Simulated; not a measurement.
**Li2Zn2W2O9, one structure, two calculations**

Cell: a computed structure from the Materials Project (it need not be an observed phase), atoms as given.

Space group P-3c1 (No. 165); a = 5.2240, c = 14.4222 Å, γ = 120.00°.

| site | Wyckoff | site symmetry | x | y | z |
| --- | --- | --- | --- | --- | --- |
| Li | 4d | 3.. | 0.3333 | 0.6667 | 0.5186 |
| Zn | 4d | 3.. | 0.3333 | 0.6667 | 0.8071 |
| W | 4c | 3.. | 0.0000 | 0.0000 | 0.6412 |
| O13 | 6f | .2. | 0.2817 | 0.0000 | 0.7500 |
| O19 | 12g | 1 | 0.3308 | 0.3053 | 0.5880 |

One atom of each set is listed.

First run. Computed with an electronic-structure code: DFT, PBE, plane waves and PAW, scalar-relativistic, 420 eV cutoff, Γ-centred 5×5×2 k-points, Fermi–Dirac smearing 0.02 eV.

```
site  V_zz (10²¹ V/m²)     η
  Zn              2.18  0.00
   W              20.9  0.00
 O13             -4.99  0.11
 O19              1.70  0.88
```

Second run. The same atoms and settings, except that the gradients are read without the response of the frozen cores to their surroundings (frozen_core: stored), which the first run includes.

(1) Given the first result, estimate the second.

## Answers

(1) 

```tsv
site	V_zz	η	change of V_zz
Zn	2.31	0.00	+0.13
W	19.32	0.00	-1.61
O13	-5.11	0.11	-0.12
O19	1.73	0.88	+0.03
```

The largest change of V_zz is on W, from 20.9 to 19.32. In per cent, |V_zz| changes by +6 on Zn, -8 on W, +2 to +3 on O (all sites that start above 0.5). Sites with |V_zz| of 0.02 or less aren't listed.

At this cell the PBE pressure is -5 GPa, so with PBE the cell would shrink if it were relaxed. The entry's cell may itself be off. The largest force is 1.1 eV/Å, so the atoms aren't at the calculated equilibrium and relaxing them would move these values. Without spin–orbit coupling the gradients at and beside W can be off by some per cent, at some sites by more.

Of two timed runs behind this (inputs of 30 atoms), the shorter took 51 s of wall time and the longer 52 s, on one thread of Arm Neoverse V1. Launch command: `dft run input.yaml --threads 1 --pin off --max-ram 2560MiB --backend cpu --events-out ev --progress --plain --runs-dir out`. The hosts were shared, so the times are rough. The program was a development build.
